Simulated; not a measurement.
input.yaml

```yaml
crystal:
  lattice:
    - [1.8723400566, 1.0809960357, 4.5214964695]
    - [-1.8723400566, 1.0809960357, 4.5214964695]
    - [0.0, -2.1619920714, 4.5214964695]
  atoms:
    - { symbol: Ca, position: [0.0, 0.0, 0.0] }
    - { symbol: C, position: [0.5, 0.5, 0.5] }
    - { symbol: "N", position: [0.4092333571, 0.4092333571, 0.4092333571] }
    - { symbol: "N", position: [0.5907666429, 0.5907666429, 0.5907666429] }
basis:
  ecutwfc: 420
kpoints:
  mp_grid: { grid: [9, 9, 9] }
hamiltonian:
  xc: pbe
scf:
  occupations: { method: gaussian, width: 0.02 }
output:
  forces: true
  stress: true
  eigenvalues: true
```

Launched with
```bash
dft run input.yaml --threads 1 --pin off --max-ram 1331MiB --backend cpu --events-out ev --progress --plain --runs-dir out
```

Method: DFT PBE, scalar-relativistic, plane waves, PAW.

Abridged output (iterations and final results):

```
SCF iter   1: F=—  HF=-2839.070158 eV  |F-HF|=—  |Δ(HF+E_count)|=         —  Δρ=1.42e-3  dr2=9.29e-4  ethr=1.77e-3  ⟨swp⟩=8.2  Hψ=9006  notcnv=0
SCF iter   2: F=—  HF=-2839.073006 eV  |F-HF|=—  |Δ(HF+E_count)|=   2.85e-3  Δρ=8.52e-4  dr2=4.22e-4  ethr=3.87e-6  ⟨swp⟩=2.2  Hψ=3428  notcnv=0
SCF iter   3: F=—  HF=-2839.073533 eV  |F-HF|=—  |Δ(HF+E_count)|=   5.27e-4  Δρ=4.32e-4  dr2=1.17e-4  ethr=1.76e-6  ⟨swp⟩=2.1  Hψ=2274  notcnv=0
SCF iter   4: F=—  HF=-2839.073671 eV  |F-HF|=—  |Δ(HF+E_count)|=   1.38e-4  Δρ=1.89e-4  dr2=2.20e-5  ethr=4.88e-7  ⟨swp⟩=2.0  Hψ=2033  notcnv=0
SCF iter   5: F=—  HF=-2839.073666 eV  |F-HF|=—  |Δ(HF+E_count)|=   5.04e-6  Δρ=6.49e-5  dr2=3.92e-6  ethr=9.15e-8  ⟨swp⟩=2.0  Hψ=1870  notcnv=0
SCF iter   6: F=—  HF=-2839.073666 eV  |F-HF|=—  |Δ(HF+E_count)|=   4.21e-7  Δρ=1.74e-5  dr2=2.31e-7  ethr=1.63e-8  ⟨swp⟩=2.9  Hψ=2372  notcnv=0
SCF iter   7: F=-2839.073666 eV  HF=-2839.073666 eV  |F-HF|=3.13e-9  |Δ(HF+E_count)|=   4.18e-8  Δρ=3.24e-6  dr2=4.56e-9  ethr=4.17e-10  ⟨swp⟩=6.0  Hψ=6339  notcnv=0
SCF 1 converged in 7 iterations: F = -2839.073666 eV  dr2 = 4.56e-9
SCF converged after 7 iterations
Free energy (F): -2839.073666 eV
Harris-Foulkes:  -2839.073666 eV  (|F-HF|=3.13e-9)
Internal energy: -2839.073666 eV  (E = F + TS)
E sigma→0 (E₀):  -2839.073666 eV
Fermi energy:    7.018378 eV
--- Per-component energies (eV) ---
  E_band       = -172.277543
  E_kinetic    = 633.532885
  E_local      = -1429.760542  (includes V_loc(G=0)·N_el)
  E_nonlocal   = 184.778784
  E_hartree    = 466.820643
  E_xc         = -306.177148
  E_vxc        = -384.088589  (∫ρ·V_xc dr)
  E_paw        = -1212.965470  (= ΣΔE_a)
  E_vpaw       = -110.382110  (= ΣTr[D̂ρ^β])
  E_aug_tail   = 0.000198  (compensation charges beyond the density's cutoff)
  E_ewald      = -1175.303016
  E_smearing   =  0.000000  (= −TS)
--- Forces (eV/Å), atoms counted from 1 ---
  atom   1  Ca     0.00000000     0.00000000     0.00000000
  atom   2  C      0.00000000     0.00000000     0.00000000
  atom   3  N      0.00000000     0.00000000     0.46954364
  atom   4  N      0.00000000     0.00000000    -0.46954364
--- Stress (GPa, compression-positive) ---
        5.319433       0.000000       0.000000
        0.000000       5.319433       0.000000
        0.000000       0.000000      13.679892
  P = ⅓ Tr σ = 8.1063 GPa (81.063 kbar)
--- Band table (eV; the first three rows and the last of 85) ---
  k-point 0: bands = ["-33.0079", "-14.3246", "-13.9447", "-13.9447", "-12.4442", "-10.0183", "-1.1619", "1.4040", "1.4040", "2.3539", "3.9225", "3.9225", "8.6534", "11.5596", "11.5596", "12.7508"]
  k-point 1: bands = ["-33.0051", "-14.3122", "-14.0213", "-13.9518", "-12.3639", "-10.0477", "-1.0549", "1.2259", "1.3393", "2.1675", "4.0177", "4.0941", "8.9815", "11.2876", "11.6721", "12.3281"]
  k-point 2: bands = ["-32.9979", "-14.2934", "-14.1752", "-13.9695", "-12.1856", "-10.1234", "-0.7722", "0.8088", "1.1868", "1.8257", "4.2572", "4.3938", "9.7482", "10.8623", "11.8035", "11.9156"]
  k-point 84: bands = ["-33.0045", "-14.4431", "-13.9993", "-13.9513", "-12.0087", "-10.3959", "0.0583", "0.5991", "0.8814", "1.1814", "5.2435", "5.3679", "9.6522", "9.9249", "10.1768", "11.8117"]
```

Self-consistency was reached.

Time and hardware: the PBE single point behind this (4 atoms in its input) needed 9.4 s (wall time) on one thread (processor not recorded). The program was a development build.
